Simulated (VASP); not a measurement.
Here is a VASP 6.6.1 calculation.

File INCAR:

```
SYSTEM = H3OF
PREC     = Accurate       ! precision mode
ENCUT    = 520            ! plane-wave cutoff, eV
EDIFF    = 1E-6           ! SCF threshold, eV
ISMEAR   = -1             ! smearing method
SIGMA    = 0.02           ! smearing width, eV
LREAL    = Auto         
LASPH    = .TRUE.         ! aspherical terms in the spheres
NELM     = 100            ! most SCF steps
ALGO     = Fast           ! electronic algorithm
ISIF     = 2              ! what is computed and relaxed
LWAVE    = .FALSE.        ! write WAVECAR
LCHARG   = .FALSE.        ! write CHGCAR
GGA      = PE             ! functional
NBANDS   = 48             ! bands
```

The input KPOINTS:

```
Automatic mesh
0
G
  3 5 3
  0 0 0
```

POSCAR

```
H3OF
1.0
    6.2100000000      0.0000000000      0.0000000000
    0.0000000000      4.1720000000      0.0000000000
    0.0000000000      0.0000000000      6.1950000000
H O F
12 4 4
Direct
    0.3882825719      0.4540176513      0.2646338786
    0.1117174281      0.5459823487      0.7646338786
    0.8882825719      0.0459823487      0.2353661214
    0.6117174281      0.9540176513      0.7353661214
    0.6117174281      0.5459823487      0.7353661214
    0.8882825719      0.4540176513      0.2353661214
    0.1117174281      0.9540176513      0.7646338786
    0.3882825719      0.0459823487      0.2646338786
    0.3026934021      0.2500000000      0.0476105595
    0.1973065979      0.7500000000      0.5476105595
    0.8026934021      0.2500000000      0.4523894405
    0.6973065979      0.7500000000      0.9523894405
    0.4137686183      0.2500000000      0.1727339394
    0.0862313817      0.7500000000      0.6727339394
    0.9137686183      0.2500000000      0.3272660606
    0.5862313817      0.7500000000      0.8272660606
    0.3518425449      0.7500000000      0.3771283101
    0.1481574551      0.2500000000      0.8771283101
    0.8518425449      0.7500000000      0.1228716899
    0.6481574551      0.2500000000      0.6228716899
```

Potentials or basis: VASP PAW PBE potentials, release 64 (H, O, F).

Launch:

```bash
$ cat potpaw_PBE.64/H/POTCAR potpaw_PBE.64/O/POTCAR potpaw_PBE.64/F/POTCAR > POTCAR
$ mpirun -np 1 vasp_std > vasp.out
```

(1) Estimate the band gap on the k mesh.

(2) What does it give for the largest force?

Answers

(1) 6.87 eV, direct.

(2) 0.070 eV/Å.

The PBE single point behind this (20 atoms in its input) took 78 s of wall time on one MPI rank of AMD EPYC 9R14 (Zen 4). The host was shared with other jobs.
